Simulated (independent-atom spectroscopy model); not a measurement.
**Simulated characterisation of BaCoO₂**

Density 5.702 g/cm³ (from a cell in the Crystallography Open Database); formula mass 228 g/mol; mass fractions Ba 60.2 %, Co 25.8 %, O 14.0 %.

**Ion backscattering.** Simulated ion backscattering from a thin film (Rutherford cross sections with L'Ecuyer screening, mean atomic weights, no energy loss or resonances); ideal resolution, and atoms about as light as the ion give no peak.

Conditions: 1.5 MeV ⁴He ions, scattering angle 120°.

| energy (keV) | assignment | relative intensity | kinematic factor | cross section (b/sr) |
| --- | --- | --- | --- | --- |
| 695 | O | 3.8 | 0.4635 | 0.243 |
| 1223 | Co | 23.4 | 0.8154 | 2.95 |
| 1374 | Ba | 100.0 | 0.9162 | 12.6 |

**Neutron scattering length density.** Calculated from tabulated bound coherent scattering lengths (real part) and cross sections, with absorption scaled as 1/v; nuclear scattering only.

Wavelength 1 Å.

- Scattering length density: 2.88 × 10⁻⁶ Å⁻²
- Critical q: 0.0120 Å⁻¹
- Absorption coefficient: 0.320 cm⁻¹
- Incoherent coefficient: 0.0745 cm⁻¹
- N × coherent cross section (no crystal structure): 0.188 cm⁻¹
- 1/e length, absorption and incoherent: 25.3 mm
- X-ray scattering length density at Cu Kα (rₑNΣf₁, Henke): 40.6 × 10⁻⁶ Å⁻²
